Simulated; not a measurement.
## Ta$_{2}$O$_{5}$: random displacements

Method: DFT PBEsol, scalar-relativistic, plane waves, PAW. The runs took a 420 eV cutoff, a Γ-centred 8×8×4 mesh and Gaussian smearing (0.05 eV). Spin–orbit coupling is left out, which matters for the heavy elements here. No spin polarisation. Energies are free energies at this smearing, counted from the undisturbed cell; pressure is positive in compression.

The undisturbed cell (relaxed at this level; it needn't be the usual structure):

```xyz
7
Lattice="3.8394 0.0000 -0.0274 0.0000 3.8598 0.0000 -1.8645 0.0000 6.5173" Properties=species:S:1:pos:R:3 pbc="T T T"
Ta    1.0046    0.0000    5.1450
Ta    0.9702    0.0000    1.3449
O     1.0078    1.9299    5.1900
O     0.9670    1.9299    1.3000
O    -0.9105    0.0000    5.6669
O     2.8853    0.0000    0.8230
O     0.9874    0.0000    3.2450
```

After a displacement of all atoms with no net shift and a strain of the cell, the run gives ΔE = 31.3 meV/atom; stress (xx, yy, zz, yz, xz, xy; compression positive) (3.04, 4.38, -11.10, -0.01, -1.06, -1.85) GPa; gap on the mesh 2.13 eV.

| atom | Fx (eV/Å) | Fy | Fz |
| --- | --- | --- | --- |
| Ta1 | 0.191 | -0.025 | -2.025 |
| Ta2 | 0.127 | -0.207 | 2.096 |
| O3 | 0.132 | 0.339 | 0.206 |
| O4 | -0.013 | 0.797 | -0.062 |
| O5 | -0.273 | -0.333 | 0.759 |
| O6 | -0.149 | -0.316 | -0.196 |
| O7 | -0.013 | -0.256 | -0.779 |

Problem. Which displacements (Å, in the unstrained cell) and strain were applied?

Solution.
```tsv
atom	ux	uy	uz
Ta1	0.00	-0.03	0.04
Ta2	-0.01	0.01	-0.04
O3	-0.03	-0.01	0.02
O4	0.01	-0.04	-0.02
O5	0.01	0.05	-0.02
O6	0.01	0.01	-0.01
O7	0.00	0.02	0.03
```
Strain (Voigt, engineering shear): (-0.0008, -0.0057, 0.0157, 0.0040, 0.0099, 0.0312).

Cost: 1 run of about 0.3 core-minutes, on AMD EPYC 9R45 (Zen 5) (shared hosts).